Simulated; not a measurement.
# ZnS2 and its competing phases

The calculation used an electronic-structure code, DFT PBE, scalar-relativistic, plane waves, PAW. All cells share a 420 eV cutoff and Γ-centred k meshes spaced at most about 0.3 Å⁻¹ (2π included). No spin polarisation.

The zero of energy is the elements' standard structures at the same level; no fitted shifts are applied.

These are static total energies at zero pressure. The reference form of S is held partly by dispersion forces, which this level lacks.

The competitors are the elements and 2 reference phases of this chemical system (from databases or known types: ZnS, ZnS2), relaxed at the same level; other known phases may be missing.

The candidate was reached from: a cell proposed by chemical analogy.

Space group Pa-3 (No. 205). a = 5.999 Å, b = 5.999 Å, c = 5.999 Å, α = 90.00°, β = 90.00°, γ = 90.00°
```tsv
atom	site	symmetry	x	y	z
Zn	4a	.-3.	0.5000	0.5000	0.0000
S	8c	.3.	0.1005	0.8995	0.3995
```

Q: Into what would it decompose?

A: Its formation energy is -0.373 eV/atom. The lowest competing mixture at this composition is this:

```json
{"phase": "S", "space group": "-", "source": "element", "share of atoms": "0.3333", "ΔE_f (eV/atom)": "-0.0011"}
{"phase": "ZnS", "space group": "F-43m (No. 216)", "source": "COD", "share of atoms": "0.6667", "ΔE_f (eV/atom)": "-0.822"}
```

The lowest database cell of S (-0.0011) lies slightly below the reference, hence the non-zero entry.

The mixture lies at -0.548 eV/atom, and the candidate lies 175 meV/atom above it (176 meV/atom from unrounded values). The same end was reached from a Materials Project cell. It is metastable at best. Whether it is a true minimum wasn't tested by phonons. It has the pyrite type. It holds S–S pairs (shortest 2.09 Å).
